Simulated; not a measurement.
ZnS: energy along a strain

ZnS, F-43m, a = 5.389 Å. The compound has several low-lying forms, and this is one of them. The program: r2SCAN, PAW, 500 eV, Γ-centred 8×8×8 mesh on 2 atoms, Gaussian smearing 0.05 eV; no spin polarisation. Cell vectors (Å): 0.000 2.695 2.695; 2.695 0.000 2.695; 2.695 2.695 0.000. The cell is strained by x per cent times the pattern (0 0 1 0 0 0) in the order xx yy zz yz xz xy (engineering shears), with fractional coordinates held. y is the free energy over the start, V0 = 19.563 Å³/atom. Points with a strain past 8.5 % were computed too (5) and aren't used here.

| x (%) | y (meV/atom) |
| --- | --- |
| -7.50 | 39.04 |
| -3.75 | ? |
| 0.00 | 0.00 |
| 3.75 | 8.95 |
| 7.50 | 34.86 |

Problem. Fit y = c2 x² + c3 x³ to the other rows, get the stiffness along the pattern, and predict the missing energy.

Solution. Least squares on the rows shown. y = 0.65683 x² − 0.0049578 x³. The clamped-ion stiffness p·C·p = 2 × 6.568 eV × 160.2 / 19.563 Å³ = 108 GPa, which is C33 in these axes (C11 of the cubic crystal). At x = -3.75 the fit asked for gives 9.50 meV/atom. The run gave 9.50 meV/atom, the same to the digits shown.

Cost: 10 runs of about 1.1 core-minutes in all, on Intel Xeon Processor @ 2.70GHz (shared hosts).